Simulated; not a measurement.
# SnSb₂Te₄: computed properties

Theory: DFT PBE, scalar-relativistic, plane waves, PAW.

Settings: cutoff 420 eV, Γ-centred mesh 12×12×12 on the computed 7-atom cell, Gaussian smearing of 0.02 eV; no spin polarisation.

The structure is relaxed at this level of theory with its symmetry kept. Whether it is the stable form of this composition wasn't checked.

Symmetry: R-3m, No. 166, trigonal system. The conventional cell has a = 4.389 Å, b = 4.389 Å, c = 42.562 Å, α = 90.00°, β = 90.00°, γ = 120.00°. Sn (site symmetry -3m) is surrounded by 6 Te at 3.18 Å. Sb (site symmetry 3m) has 6 Te at 3.03 to 3.22 Å as nearest neighbours. Te (site symmetry 3m) has 3 Sb at 3.03 Å as nearest neighbours. Around Te (site symmetry 3m) lie 3 Sn at 3.18 Å and 3 Sb at 3.22 Å.

```json
{
 "Volume per atom": "33.82 Å³",
 "Formation energy from the elements' standard states (uncorrected)": "-0.174 eV/atom",
 "Kohn–Sham band gap": "0.29 eV",
 "Löwdin character of the top 1 eV of the valence band": "Te 5p 75 %, Sb 5s 7 %",
 "Löwdin character of the lowest 1 eV of the conduction band": "Sb 5p 42 %, Te 5p 28 %, Sn 5p 20 %, unprojected 4 %",
 "Bader charges (e)": "Sn (1 in the cell) 0.65, Sb (2 in the cell) 0.56, Te (2 in the cell) -0.33, Te (2 in the cell) -0.56"
}
```

Spin-orbit coupling is left out, which matters for the bands of heavy elements. The cell holds layers, and where no dispersion correction was added their binding is poorly described.

Cost: 1 run of about 11 core-minutes, on Arm Neoverse V2 (shared hosts).